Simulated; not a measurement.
Ga₂Pt, one cell by several methods

```
Ga Pt
1.0
     0.00000    2.95550    3.01461
     2.95550    0.00000    3.01461
     2.95550    2.95550    0.00000
Ga Pt
2 1
Cartesian
  1.4777 1.4777 1.5073
  4.4332 4.4332 4.5219
  0.0000 0.0000 0.0000
```

Atoms are numbered in the order listed.

The cell is COD entry 9009033, as deposited and not checked against the literature; nothing was relaxed. The listed cell was then made from it by scaling, straining or moving an atom.

No spin–orbit coupling, which matters for the heavy atoms here.

Levels of theory: DFT, PBEsol, PAW with the program's default frozen-core files, scalar-relativistic; DFT, PBEsol, all-electron LAPW, scalar-relativistic.

For PAW: a Γ-centred 12×12×12 k mesh, Fermi–Dirac smearing of 0.05 eV, cutoff 420 eV, no spin polarisation; the PAW files were made with PBE, and the program remakes their frozen cores for this functional. LAPW targets a basis error of 1 meV/atom. The runs share mesh, smearing and spin set-up. Plane-wave (PAW) pressures include the program's estimate of the Pulay term.

Stress and pressure are positive in compression.

PAW results:

| quantity | PAW |
| --- | --- |
| pressure (GPa) | -1.97 |
| stress xx (GPa) | -1.79 |
| stress zz (GPa) | -2.35 |

What does full-potential LAPW give for the same quantities?


| quantity | LAPW |
| --- | --- |
| pressure (GPa) | -1.93 |
| stress xx (GPa) | -1.75 |
| stress zz (GPa) | -2.30 |

Time and hardware: of two timed runs behind this (inputs of 3 atoms), the shorter needed 16 s of wall time and the longer 2.9 min, on one thread of Intel Xeon Platinum 8488C (Sapphire Rapids). Launch command: `dft run input.yaml --threads 1 --pin off --max-ram 4096MiB --backend cpu --events-out ev --progress --plain --runs-dir out`. The hosts were shared, and the program was a development build.
